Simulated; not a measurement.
# Settings compared: CuBiSCl2

input.yaml:

```yaml
crystal:
  lattice:
    - [4.031462, 0.0, 0.0]
    - [2.015731, -6.493609, 0.0]
    - [0.0, 0.0, -8.732295]
  atoms:
    - { symbol: Bi, position: [0.2997, 0.4006, 0.75] }
    - { symbol: Bi, position: [0.7003, 0.5994, 0.25] }
    - { symbol: Cl, position: [0.35239, 0.29522, 0.43825] }
    - { symbol: Cl, position: [0.64761, 0.70478, 0.93825] }
    - { symbol: Cl, position: [0.64761, 0.70478, 0.56175] }
    - { symbol: Cl, position: [0.35239, 0.29522, 0.06175] }
    - { symbol: Cu, position: [0.0, 0.0, 0.5] }
    - { symbol: Cu, position: [0.0, 0.0, 0.0] }
    - { symbol: S, position: [0.93727, 0.12546, 0.75] }
    - { symbol: S, position: [0.06273, 0.87454, 0.25] }
  symmetry: { tolerance: 0.0003 }
kpoints:
  mp_grid: { grid: [5, 5, 2], shift: [0, 0, 0] }
magnetization:
  spin_polarized: false
scf:
  occupations: { method: fermi_dirac }
hamiltonian:
  pseudopotentials: { kind: paw }
  xc: pbe
basis:
  ecutwfc: 420
output:
  forces: true
  stress: true
  eigenvalues: true
  write_density: true
  write_potential: true
  elf: true
  volumetric_format: npy
```

Run with:

```bash
dft run input.yaml --threads 1 --pin off --max-ram 2560MiB --backend cpu --events-out ev --progress --plain --runs-dir out
```

Origin of the cell: a database entry, scaled a little.

The smearing width isn't typed, so it takes its default of 0.1 eV.

Output of this run (shortened):

```
SCF iter   1: F=—  HF=-44171.272882 eV  Δρ=2.23e-3  dr2=1.30e-2
SCF iter   2: F=—  HF=-44171.273847 eV  Δρ=1.86e-3  dr2=4.63e-3
SCF iter   3: F=—  HF=-44171.273457 eV  Δρ=1.14e-3  dr2=2.31e-3
SCF iter   4: F=—  HF=-44171.273418 eV  Δρ=4.83e-4  dr2=4.54e-4
SCF iter   5: F=—  HF=-44171.273513 eV  Δρ=9.60e-5  dr2=2.22e-5
SCF iter   6: F=—  HF=-44171.273602 eV  Δρ=2.22e-5  dr2=1.50e-6
SCF iter   7: F=—  HF=-44171.273603 eV  Δρ=1.37e-5  dr2=3.75e-7
SCF iter   8: F=-44171.273603 eV  HF=-44171.273603 eV  Δρ=1.38e-6  dr2=8.65e-9
SCF 1 converged in 8 iterations: F = -44171.273603 eV  dr2 = 8.65e-9
SCF converged after 8 iterations
Free energy (F): -44171.273603 eV
Harris-Foulkes:  -44171.273603 eV  (|F-HF|=1.27e-9)
Internal energy: -44171.260166 eV  (E = F + TS)
E sigma→0 (E₀):  -44171.266884 eV
Entropy (-TS):   -0.013437 eV (-1.344 meV/atom)
Fermi energy:    7.907677 eV
--- Per-component energies (eV) ---
  E_band       = -1299.300971
  E_kinetic    = 2055.183065
  E_local      = -16211.557276  (includes V_loc(G=0)·N_el)
  E_nonlocal   = 2106.493451
  E_hartree    = 6723.653871
  E_xc         = -1098.750155
  E_vxc        = -1174.419630  (∫ρ·V_xc dr)
  E_paw        = -28515.447930  (= ΣΔE_a)
  E_vpaw       = -1522.307188  (= ΣTr[D̂ρ^β])
  E_aug_tail   = 0.000052  (compensation charges beyond the density's cutoff)
  E_ewald      = -9230.835243
  E_smearing   = -0.013437  (= −TS)
  Σ components = -44171.273603   (vs F -44171.273603, Δ=0.00e0)
--- Forces (eV/Å), atoms counted from 1 ---
  atom   1  Bi     0.000000    -0.130040    -0.000000
  atom   2  Bi     0.000000     0.130040     0.000000
  atom   3  Cl     0.000000    -0.007859    -0.109934
[… 2 lines left out …]
  atom   6  Cl     0.000000    -0.007859     0.109934
  atom   7  Cu     0.000000     0.000000     0.000000
  atom   8  Cu    -0.000000     0.000000     0.000000
  atom   9  S      0.000000     0.169060     0.000000
  atom  10  S      0.000000    -0.169060    -0.000000
  max |Σ_I F_I| component: 5.55e-17 eV/Å
--- Stress (GPa, compression-positive) ---
        0.234727       0.000000      -0.000000
        0.000000       0.007911      -0.000000
       -0.000000      -0.000000      -2.948409
  P = ⅓ Tr σ = -0.9019 GPa (-9.019 kbar)
```

The same input was run again with these changes:

1. `scf.initial_density.chi_scale` default → 0.0
2. `basis.xc_grid` default → 3
3. `hamiltonian.xc` pbe → revpbe
4. `scf.occupations` { method: fermi_dirac } → { method: fixed }; `scf.max_iter` default → 60

```json
{"run": "base", "end": "converged", "SCF iterations": "8", "P (GPa)": "-0.90", "max force component (eV/Å)": "0.169", "moment (μB)": "–", "ΔE(σ→0) (meV/atom)": "0"}
{"run": "1", "end": "converged", "SCF iterations": "9", "P (GPa)": "-0.90", "max force component (eV/Å)": "0.169", "moment (μB)": "–", "ΔE(σ→0) (meV/atom)": "0.00"}
{"run": "2", "end": "converged", "SCF iterations": "8", "P (GPa)": "-0.90", "max force component (eV/Å)": "0.169", "moment (μB)": "–", "ΔE(σ→0) (meV/atom)": "0.00"}
{"run": "3", "end": "converged", "SCF iterations": "9", "P (GPa)": "0.80", "max force component (eV/Å)": "0.136", "moment (μB)": "–", "ΔE(σ→0) (meV/atom)": "–"}
{"run": "4", "end": "converged", "SCF iterations": "8", "P (GPa)": "-0.92", "max force component (eV/Å)": "0.176", "moment (μB)": "–", "ΔE(σ→0) (meV/atom)": "-0.35"}
```

Energies are compared only where functional, datasets, charge and starting cell are the same.

Caveats of the base run: no moments, though an odd count or open d shells may carry them; no spin-orbit coupling, though heavy elements are present; the k mesh is coarse if the cell is a metal.

Run 3: forces of this functional can be a tenth off on datasets made under PBE.

The base run ran for 13 s of wall time on 1 CPU thread(s) of a shared host, from the program's own first density.
